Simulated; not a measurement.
## Sensitivity of the gradients in LiZr₂As₃O₁₂ to the input

Cell: a Materials Project structure (computed, not necessarily an observed phase).

```xyz
36
Lattice="4.6672 2.6946 7.5318 -4.6672 2.6946 7.5318 0.0000 -5.3892 7.5318" Properties=species:S:1:pos:R:3 pbc="T T T"
Li    0.0000    0.0000    0.0000
Li    0.0000    0.0000   11.2977
Zr    0.0000    0.0000   19.4231
Zr    0.0000    0.0000    8.1254
Zr    0.0000    0.0000    3.1724
Zr    0.0000    0.0000   14.4701
As   -1.9298   -2.6946    9.4148
As   -1.3687    3.0186    9.4148
As    3.2985   -0.3240    9.4148
As    1.3687   -3.0186   13.1807
As   -3.2985    0.3240   13.1807
As    1.9298    2.6946   13.1807
O     1.7475   -0.0265   18.3387
O    -0.8967   -1.5002   18.3387
O    -0.8508    1.5267   18.3387
O     0.8508    1.5267    7.0410
O     0.8967   -1.5002    7.0410
O    -1.7475   -0.0265    7.0410
O    -1.7475    0.0265    4.2567
O     0.8967    1.5002    4.2567
O     0.8508   -1.5267    4.2567
O    -0.8508   -1.5267   15.5544
O    -0.8967    1.5002   15.5544
O     1.7475    0.0265   15.5544
O     0.9585    4.1007   13.3180
O     3.0720   -2.8805   13.3180
O    -4.0306   -1.2202   13.3180
O    -0.6366    1.4744    9.5521
O     1.5952   -0.1858    9.5521
O    -0.9585   -1.2885    9.5521
O    -0.9585   -4.1007    9.2774
O    -3.0720    2.8805    9.2774
O     4.0306    1.2202    9.2774
O     0.6366   -1.4744   13.0433
O    -1.5952    0.1858   13.0433
O     0.9585    1.2885   13.0433
```

Atom numbers follow the list; atoms alike are taken as one site, whose name carries the number of the first.

Reference run. Level of theory: DFT, PBE, plane waves and PAW, scalar-relativistic, 420 eV cutoff, Γ-centred 3×3×3 k-points, Fermi–Dirac smearing 0.02 eV.

Q: The input is changed as follows: `hamiltonian.xc`: pbe → rpbe. What happens to V_zz (10²¹ V/m²) and η?

A: 

| site | atom | V_zz reference | η reference | V_zz changed | η changed |
| --- | --- | --- | --- | --- | --- |
| Zr | 3 | -0.86 | 0.00 | -0.89 | 0.00 |
| As | 7 | 2.29 | 0.19 | 2.31 | 0.19 |
| O13 | 13 | 13.39 | 0.03 | 13.55 | 0.03 |
| O25 | 25 | 13.95 | 0.22 | 14.04 | 0.22 |

The largest change of V_zz is on O13, from 13.39 to 13.55. In per cent, |V_zz| changes by +3 on Zr, +1 on As, +1 on O (all sites that start above 0.5). Sites with |V_zz| of 0.02 or less aren't listed. SCF iterations: 8 and 9.

On the reference run: The largest force is 0.3 eV/Å, so the atoms aren't at the calculated equilibrium and relaxing them would move these values. Without spin–orbit coupling (the program notes it for Zr) the gradients can shift by some per cent, and by up to a factor of two, as the program warns.

Of two timed runs behind this (inputs of 36 atoms), the shorter took 81 s of wall time and the longer 85 s, on one thread of Arm Neoverse V2. Launch command: `dft run input.yaml --threads 1 --pin off --max-ram 2560MiB --backend cpu --events-out ev --progress --plain --runs-dir out`. The hosts were shared with other jobs. The program was a development build.
